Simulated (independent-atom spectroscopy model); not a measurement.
**Microprobe k-ratios of Na₂HgO₂**

Material: Na₂HgO₂, density 5.939 g/cm³ (from a cell in the Crystallography Open Database). k-ratios are calculated against notional pure-element standards by Monte Carlo with 8000 tracks; absorption is included, secondary fluorescence is not, and H to Be give no line. Absorption of lines under 1 keV comes from tables that are poor there, so their k-ratios are uncertain by tens of per cent; lines near an edge of the matrix are ill-defined too.

Input settings:

```yaml
task: "epma"
elements: ["Na", "Hg", "O"]
counts: [2, 1, 2]
density: 5.939   # g/cm^3
beam_energy: 15.0   # keV
take_off_angle: 40   # deg
```

Beam 15 keV at normal incidence, take-off angle 40°.

| line | mass share (%) | k-ratio | k / mass fraction | escaping fraction | mean depth (nm) |
| --- | --- | --- | --- | --- | --- |
| Na Kα | 16.5 | 0.101 | 0.61 | 0.41 | 320 |
| Hg Mα | 72.0 | 0.629 | 0.87 | 0.78 | 290 |
| O Kα | 11.5 | 0.0509 | 0.44 | 0.22 | 330 |

Run: 0.52 s of CPU time on 1 thread of Intel(R) Xeon(R) Processor @ 2.60GHz (shared host), peak memory 0.87 GiB. The time includes the standards where they had not yet been cached.
